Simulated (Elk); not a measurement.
Na2S (Fm-3m): what TB-mBJ changes

```
Na S
1.0
     0.00000    3.27350    3.27350
     3.27350    0.00000    3.27350
     3.27350    3.27350    0.00000
Na S
2 1
Direct
  0.25000 0.25000 0.25000
  0.75000 0.75000 0.75000
  0.00000 0.00000 0.00000
```

The conventional cell has a = 6.547 Å, b = 6.547 Å, c = 6.547 Å, α = 90.00°, β = 90.00°, γ = 90.00°. Na (atom 1) has 4 S at 2.83 Å as nearest neighbours. S (atom 3) has 8 Na at 2.83 Å as nearest neighbours.

Unless marked otherwise, the numbers come from LDA, all-electron APW+lo in Elk 11.2.3 with local patches, scalar-relativistic. k mesh 6×6×6, Fermi-Dirac smearing of 0.027 eV, RKmax 7.5. Cell and positions are as listed in the database, not relaxed.

(1) The LDA gap on a 10×10×10 mesh is 2.237 eV. What does the TB-mBJ potential give (10×10×10 mesh)?

(2) How do the optical peaks compare (independent particles; heights depend on the line widths given, and the highest peak can be another feature in each run)?

(3) How do the band masses compare? Directions are Cartesian, branches that no parabola fits are left out, and branches are counted from each run's own edge, so equal numbers needn't be the same band.

(4) On TB-mBJ bands, with local fields and a 8×8×8 mesh, what does TDDFT give with the long-range kernel (α = 0.2)?

(5) How do the TB-mBJ gap and conduction levels move with ln V (eV, read on the k mesh of the ground-state run, against the valence maximum; volume scaled by ±2 % with shape and fractional positions held)?

## Answers

(1) 4.767 eV with c = 1.329; the least direct gap is 4.767 eV.

(2) LDA:

```json
{"Window top": "20 eV", "Line width": "0.1361 eV", "Further gaussian width": "0.3 eV", "Highest loss peak energy x": "14.26 eV", "Highest loss peak height x": "2.203", "Highest eps2 peak energy x": "7.325 eV", "Highest eps2 peak height x": "5.237", "Refractive index at 1 eV, x-polarised": "2.048"}
```

TB-mBJ:

* Window top: 20 eV
* Line width: 0.1905 eV
* Further gaussian width: 0.3 eV
* Highest loss peak energy x: 15.12 eV
* Highest loss peak height x: 3.044
* Highest eps2 peak energy x: 9.008 eV
* Highest eps2 peak height x: 4.936
* Refractive index at 1 eV, x-polarised: 1.643
* Refractive index at 2 eV, x-polarised: 1.668

(3) LDA:

* Band gap: 2.237 eV

```tsv
side	k a (r.l.u.)	k b (r.l.u.)	k c (r.l.u.)	direction	number	level from edge (eV)	band mass (mₑ)
valence	0	0	0	100	3	0	-0.384
valence	0	0	0	100	2	0	-2.64
valence	0	0	0	100	1	0	-2.64
conduction	0	0	0	100	1	0	0.268
valence	0	0	0	110	3	0	-0.337
valence	0	0	0	110	2	0	-2.64
conduction	0	0	0	110	1	0	0.268
valence	0	0	0	111	3	0	-0.324
valence	0	0	0	111	2	0	-7.27
valence	0	0	0	111	1	0	-7.27
conduction	0	0	0	111	1	0	0.268
```

TB-mBJ:

```
Band gap : 4.767 eV
```

```csv
side,k a (r.l.u.),k b (r.l.u.),k c (r.l.u.),direction,number,level from edge (eV),band mass (mₑ)
valence,0,0,0,100,3,0,-0.899
valence,0,0,0,100,2,0,-3.91
valence,0,0,0,100,1,0,-3.91
conduction,0,0,0,100,1,0,0.438
valence,0,0,0,110,3,0,-0.741
valence,0,0,0,110,2,0,-3.91
conduction,0,0,0,110,1,0,0.438
valence,0,0,0,111,3,0,-0.7
valence,0,0,0,111,2,0,-10.2
valence,0,0,0,111,1,0,-10.2
conduction,0,0,0,111,1,0,0.438
```

(4) 

| Item | Value |
| --- | --- |
| Window top | 20 eV |
| Line width | 0.1905 eV |
| Further gaussian width | 0.3 eV |
| Highest loss peak energy x | 16.95 eV |
| Highest loss peak height x | 1.309 |
| Highest eps2 peak energy x | 9.68 eV |
| Highest eps2 peak height x | 2.171 |
| Refractive index at 1 eV, x-polarised | 1.482 |
| Refractive index at 2 eV, x-polarised | 1.5 |

(5) 

| Item | Value |
| --- | --- |
| Gap slope | -3.834 eV |
| TB-mBJ c slope | -0.1072 |

| name | level slope (eV) |
| --- | --- |
| Gamma | -3.83 |
| L | -4.19 |
| X | -0.89 |

Limits of these numbers: TB-mBJ has no energy functional, levels alone carry meaning; semilocal gaps are low, and what follows the gap (onsets, screening, light masses) shifts with it; this read-out of Elk was held against a second program or published values on a few crystals only; spectra summed at the mesh points alone; without spin-orbit coupling, bands that meet at the valence top are not the light and heavy holes of experiment; TB-mBJ tends to narrow bands, so its masses often come out heavy; local fields cut at few waves; alpha typed freely, not fitted to the dielectric constant.

Cost: 9 timed runs behind this (inputs of 3 atoms) took 5.6 s to 6 min of wall time each (median 10 s), on 2 threads of Arm Neoverse N1. Launch command: `OMP_NUM_THREADS=2 elk`. The hosts were shared with other jobs.
